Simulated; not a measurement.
**What strain does to YCuTe2 (P3m1)**

A 4-atom cell of YCuTe2 (P3m1) from a materials database, relaxed with r2SCAN in a PAW code. It is trigonal, P3m1 (No. 156); a = 4.348 Å, c = 6.895 Å in the conventional setting, 28.22 Å³ an atom. Y is surrounded by 6 Te at 3.03–3.15 Å; Cu is surrounded by 4 Te at 2.60–2.61 Å; Te is surrounded by 1 Cu at 2.61 Å and 3 Y at 3.03 Å; Te is surrounded by 3 Cu at 2.60 Å and 3 Y at 3.15 Å.

The axes x, y and z are those of this cell:
```yaml
crystal:
  lattice:
    - [4.34751, 0.00000, 0.00000]
    - [-2.17375, 3.76505, 0.00000]
    - [0.00000, 0.00000, 6.89519]
  atoms:
    - { symbol: Y, position: [0.00000, 0.00000, 0.99009] }
    - { symbol: Cu, position: [0.33333, 0.66667, 0.36518] }
    - { symbol: Te, position: [0.33333, 0.66667, 0.74435] }
    - { symbol: Te, position: [0.66667, 0.33333, 0.26639] }
```

Unstrained: The PBE gap is indirect, 0.558 eV (Γ to L), below the direct gap of 1.276 eV at Γ. With r2SCAN the valence top lies at Γ and the conduction bottom at L, 0.832 eV higher; the smallest vertical gap, at L, is 1.663 eV. HSE06 gives an indirect gap of 1.188 eV, from Γ to L; the least direct gap is 2.120 eV at Γ. Meshes: PBE 12×12×4, r2SCAN 12×12×4, HSE06 6×6×4. Strains are changes of length per length. After each strain the atoms were relaxed again with r2SCAN in this cell and within any symmetry left, so distortions that break it or need a larger cell weren't tested; points keep the names that they have in the unstrained zone. No spin polarisation and no zero-point or thermal motion.

Changes of the least gap in eV (an overlap counts as a negative gap):
```
                            strain  volume change (%)  space group     PBE  r2SCAN   HSE06  energy rise, r2SCAN (meV/atom)
          uniaxial -0.59 % along z               -0.6         P3m1  -0.019  -0.018  -0.024                             0.3
          uniaxial +4.23 % along y               +4.2           Cm  +0.072  +0.073  +0.065                            14.4
biaxial +5.19 % in x and y, z held              +10.6         P3m1  +0.141  +0.135  +0.145                            55.0
 isotropic -5.13 % on every length              -14.6         P3m1  -0.458  -0.480  -0.584                           136.0
```

Uniaxial -0.59 % along z, other directions held. HSE06: the gap goes from 1.188 to 1.164 eV (-0.024 eV); with r2SCAN the top three valence levels at Γ, grouped 1+2 from the top over 19 meV, become 1+2 over 44 meV. Stress change with r2SCAN, compression positive: xx +0.19, yy +0.19, zz +0.57 GPa.

Uniaxial +4.23 % along y, other directions held. HSE06: the gap goes from 1.188 to 1.253 eV (+0.065 eV); the edges move from Γ → L to Γ → M [(1/2, 0, 0)]; with r2SCAN the top three valence levels at Γ, grouped 1+2 from the top over 19 meV, become 1+1+1 over 204 meV. Stress change with r2SCAN, compression positive: xx -1.28, yy -3.64, zz -1.20, yz +0.29 GPa.

Biaxial +5.19 % in x and y, z held. HSE06: the gap goes from 1.188 to 1.333 eV (+0.145 eV); the edges move from Γ → L to Γ → M; with r2SCAN the top three valence levels at Γ, grouped 1+2 from the top over 19 meV, become 1+2 over 202 meV. Stress change with r2SCAN, compression positive: xx -5.24, yy -5.24, zz -2.53 GPa.

Isotropic -5.13 % on every length. HSE06: the gap goes from 1.188 to 0.604 eV (-0.584 eV); with r2SCAN the top three valence levels at Γ, grouped 1+2 from the top over 19 meV, become 1+2 over 8 meV. Stress change with r2SCAN, compression positive: xx +12.51, yy +12.51, zz +11.89 GPa. For HSE06, dE_g/d ln V = 3.7 eV over this step.

Spin-orbit coupling is left out, which matters wherever the heavy atoms make up the band edges.

The meshes of the hybrids are coarse, so their gaps aren't converged to the digits shown.

The splittings at Γ are without spin-orbit coupling, which is tenths of an eV in such compounds, regroups them and changes the shifts of the gap.

Wall times with 4 atoms in the input: PBE single point (5 runs), 7.6 to 23 s each; r2SCAN single point (5 runs), 18 to 49 s each; HSE06 single point (5 runs), 2.8 to 4.4 min each. They ran on 4 threads of Arm Neoverse V1. Launch command: `dft run input.yaml --threads 4 --pin off --max-ram 4608MiB --backend cpu --events-out ev --progress --plain --runs-dir out`. This isn't a like-for-like benchmark. The hosts were shared, so the times are rough. The program was a development build.
